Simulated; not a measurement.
A first try at a convergence test of the k-point mesh of Cs, space group Im-3m, using the Python package of the program (0.2.0).

`kconv_cs.py`:
```python
"""Convergence of Cs with the k-point mesh."""

import dft as az

lattice = az.Lattice.of(
    (-3.0335, 3.0335, 3.0335),
    (3.0335, -3.0335, 3.0335),
    (3.0335, 3.0335, -3.0335),
)
sites = [
    ("Cs", (0.0, 0.0, 0.0)),
]
crystal = az.Crystal(lattice=lattice)
for symbol, position in sites:
    crystal = crystal.atom(symbol, position)

base = (
    crystal.calculation()
    .functional("PBE")
    .pseudopotentials("paw")
    .basis(470)  # a bare number is in eV
    .occupations(az.OccupationsMethod.FERMI_DIRAC, width=0.1)
)

rows = []
for value in [(2, 2, 2), (3, 3, 3), (4, 4, 4), (5, 5, 5), (7, 7, 7)]:
    summary = base.kpoints(mesh=value).run(cores=2, threads=1, backend="cpu").report
    rows.append((value, summary["free_energy_ev"] / len(summary["lattice"]["sites"]), summary["n_iterations"], summary["n_kpoints"]))

print("        mesh   F/atom (eV)    iterations      k-points")
for row in rows:
    print(f"{str(row[0]):>12s}  {row[1]:12.5f}  {row[2]:12d}  {row[3]:12d}")

# the last row is the reference
for row in rows[:-1]:
    shift = 1000 * (row[1] - rows[-1][1])
    print(f"{row[0]}: {shift:+.2f} meV/atom" + ("  (within 1 meV)" if abs(shift) < 1 else ""))
```

`python kconv_cs.py` gives:
```text
Traceback (most recent call last):
  File "kconv_cs.py", line 27, in <module>
    summary = base.kpoints(mesh=value).run(cores=2, threads=1, backend="cpu").report
              ~~~~~~~~~~~~~~~~~~~~~~~~~~~~^^^^^^^^^^^^^^^^^^^^^^^^^^^^^^^^^^^
TypeError: Calculation.run() got an unexpected keyword argument 'cores'
```

Why does it end like this?

The fault: run() has no such keyword. Mended:

```diff
--- before
+++ after
@@ -26,3 +26,3 @@
 for value in [(2, 2, 2), (3, 3, 3), (4, 4, 4), (5, 5, 5), (7, 7, 7)]:
-    summary = base.kpoints(mesh=value).run(cores=2, threads=1, backend="cpu").report
+    summary = base.kpoints(mesh=value).run(threads=1, backend="cpu").report
     rows.append((value, summary["free_energy_ev"] / len(summary["lattice"]["sites"]), summary["n_iterations"], summary["n_kpoints"]))
```

The mended script runs so:

```console
$ python kconv_cs.py
        mesh   F/atom (eV)    iterations      k-points
   (2, 2, 2)   -5670.68729             6             3
   (3, 3, 3)   -5670.84869             6             4
   (4, 4, 4)   -5670.75825             6             8
   (5, 5, 5)   -5670.78963             6            10
   (7, 7, 7)   -5670.78478             6            20
(2, 2, 2): +97.49 meV/atom
(3, 3, 3): -63.90 meV/atom
(4, 4, 4): +26.54 meV/atom
(5, 5, 5): -4.85 meV/atom
```

Shifts are counted from the finest mesh, which is itself no proven limit. Wall time of the script: 3.8 s on 1 thread of Arm Neoverse V1 (shared host), peak memory 0.37 GiB.
